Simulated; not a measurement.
Runs of the program on YN. Symmetry: Fm-3m, No. 225, cubic system. Conventional cell: a = 4.877 Å, b = 4.877 Å, c = 4.877 Å, α = 90.00°, β = 90.00°, γ = 90.00°. Around Y (site symmetry m-3m) lie 6 N at 2.44 Å. Around N (site symmetry m-3m) lie 6 Y at 2.44 Å.

```csv
task,level,potentials or basis,k mesh,cutoff (eV),smearing,phonons,basis error allowed,mesh quality,gap on the mesh (eV),pressure (GPa),V0 of scaled cells (Å³/atom),B0 (GPa)
single point,PBE,"all-electron LAPW, scalar-relativistic",5 × 5 × 5,216,fermi-dirac 0.03 eV,-,0.003 eV/atom,coarse,0.34,3.3,-,-
phonons,PBEsol,all-electron PAW datasets made for the crystal,9 × 9 × 9,310,fermi-dirac 0.05 eV,method dfpt,-,not flagged,0.16,-,-,-
band structure,PBEsol,"all-electron LAPW, scalar-relativistic",9 × 9 × 9,246,fermi-dirac 0.05 eV,-,0.001 eV/atom,not flagged,0.16,-2.1,-,-
band structure,r2SCAN,"all-electron LAPW, scalar-relativistic",9 × 9 × 9,246,fermi-dirac 0.05 eV,-,0.001 eV/atom,not flagged,0.62,(b),-,-
equation of state,PBE,"all-electron LAPW, scalar-relativistic",9 × 9 × 9,-,fermi-dirac 0.05 eV,-,0.0005 eV/atom,not flagged,-,-,14.76,(c)
single point,PBE,all-electron PAW datasets made for the crystal,6 × 6 × 6,280,fermi-dirac 0.05 eV,-,-,not flagged,0.17,3.1,-,-
single point,PBE0,all-electron PAW datasets made for the crystal,6 × 6 × 6,310,fermi-dirac 0.05 eV,-,-,not flagged,1.73,-,-,-
single point,PBE,"all-electron LAPW, scalar-relativistic",9 × 9 × 9,246,fermi-dirac 0.05 eV,-,0.001 eV/atom,not flagged,(d),(a),-,-
single point,HSE06,all-electron PAW datasets made for the crystal,6 × 6 × 6,310,fermi-dirac 0.05 eV,-,-,not flagged,1.07,-,-,-
equation of state,r2SCAN,"all-electron LAPW, scalar-relativistic",9 × 9 × 9,-,fermi-dirac 0.05 eV,-,0.001 eV/atom,not flagged,-,-,14.67,169
band structure,LDA,"all-electron LAPW, scalar-relativistic",9 × 9 × 9,245,fermi-dirac 0.05 eV,-,0.001 eV/atom,not flagged,0.15,-5.9,-,-
equation of state,LDA,"all-electron LAPW, scalar-relativistic",9 × 9 × 9,-,fermi-dirac 0.05 eV,-,0.001 eV/atom,not flagged,-,-,14.00,182
```

Alike in all rows: no spin polarisation; cell as given.

Question: Estimate the missing entries.

Answer: (a) 3.0; (b) 2.0; (c) 159; (d) 0.24.

Caveats: some runs use coarse meshes; an odd mesh through Γ misses points on the zone boundary, where band edges often lie (some runs); the program warned that the printed levels may be off, so bands, gaps and densities of states are rough (some runs).

A k mesh can miss the band edges, and the runs leave out spin-orbit coupling on Y.

Not every run made on this cell is shown here.

Time and hardware: 12 timed runs behind this took 0.8 s to 1.9 min of wall time each (median 21 s), on one thread of various AMD EPYC, Arm Neoverse and Intel Xeon processors. Of these: PBE single point (3 runs, 2 atoms), 0.8 to 6.3 s each; LDA band structure (2 atoms), 12 s; PBEsol phonon run, 28 s; PBE equation of state (2 atoms), 42 s; r2SCAN equation of state (2 atoms), 66 s; PBE0 single point (2 atoms), 1.9 min. Launch command of the longest: `dft run input.yaml --threads 1 --pin off --max-ram 3072MiB --backend cpu --events-out ev --progress --plain --runs-dir out`. Each time covers all that its run computed. The hosts were shared, so the times are rough. The program was a development build.
